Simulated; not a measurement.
# What strain does to ZrO₂ (P4_2/nmc)

ZrO₂ (started from an entry of an open crystallographic database), relaxed with r2SCAN. It is tetragonal, P4_2/nmc (No. 137); a = 3.601 Å, c = 5.227 Å in the conventional setting, 11.30 Å³ an atom. Zr is surrounded by 8 O at 2.07–2.40 Å; O is surrounded by 4 Zr at 2.07–2.40 Å.

The axes x, y and z are those of this cell:
```xyz
6
Lattice="3.6010 0.0000 0.0000 0.0000 3.6010 0.0000 0.0000 0.0000 5.2272" Properties=species:S:1:pos:R:3 pbc="T T T"
Zr    0.0000    0.0000    0.0000
Zr    1.8005    1.8005    2.6136
O     0.0000    1.8005    1.0296
O     0.0000    1.8005    3.6432
O     1.8005    0.0000    1.5840
O     1.8005    0.0000    4.1976
```

Unstrained: PBE gives an indirect gap of 4.056 eV, from Γ–M (0.45 of the way from Γ) to Γ; the least direct gap is 4.162 eV at Γ. With r2SCAN the valence top lies at Γ–M (0.45 of the way from Γ) and the conduction bottom at Γ, 4.599 eV higher; the smallest vertical gap, at Γ, is 4.709 eV. HSE06 gives an indirect gap of 5.709 eV, from Z to Γ; the least direct gap is 5.797 eV at Γ. Meshes: PBE 8×8×6, r2SCAN 8×8×6, HSE06 4×4×4. Strains are changes of length per length. After each strain the atoms were relaxed again with r2SCAN within the symmetry that the strain leaves, so tilts or polar shifts that break it weren't tested; points keep the names that they have in the unstrained zone. Spin-unpolarised throughout; all numbers are computed.

Changes of the least gap in eV (an overlap counts as a negative gap):
```tsv
strain	volume change (%)	space group	PBE	r2SCAN	HSE06	energy rise, r2SCAN (meV/atom)
uniaxial -3.01 % along y	-3.0	Pmmn	+0.068	+0.072	+0.055	12.9
epitaxial -0.97 % in the xy plane, free normal strain +0.44 %	-1.5	P4_2/nmc	+0.100	+0.105	+0.087	4.0
isotropic -4.85 % on every length	-13.9	P4_2/nmc	-0.096	-0.077	-0.060	176.3
```

Uniaxial -3.01 % along y, other directions held. HSE06: the gap goes from 5.709 to 5.764 eV (+0.055 eV). Stress change with r2SCAN, compression positive: xx +7.38, yy +12.42, zz +2.38 GPa.

Epitaxial -0.97 % in the xy plane, free normal strain +0.44 %. HSE06: the gap goes from 5.709 to 5.796 eV (+0.087 eV). Stress change with r2SCAN, compression positive: xx +5.78, yy +5.78, zz +0.03 GPa.

Isotropic -4.85 % on every length. HSE06: the gap goes from 5.709 to 5.649 eV (-0.060 eV); the edges move from Z → Γ to M → Γ. Stress change with r2SCAN, compression positive: xx +45.38, yy +45.38, zz +33.59 GPa.

Where an edge lies off the special points, it is a point of the mesh or the k point where a search put PBE's edge or least direct gap, reused for the other functionals, whose own edges may lie a little apart.

The meshes of the hybrids are coarse, so their gaps aren't converged to the digits shown.

Wall-clock times with 6 atoms in the input: PBE single point (4 runs), 1.9 to 3.9 s each; r2SCAN single point (4 runs), 5.4 to 9 s each; HSE06 single point (4 runs), 33 to 44 s each. They ran on 4 threads of Arm Neoverse V1. Launch command: `dft run input.yaml --threads 4 --pin off --max-ram 4608MiB --backend cpu --events-out ev --progress --plain --runs-dir out`. This isn't a like-for-like benchmark. The hosts were shared, so the times are rough. The program was a development build.
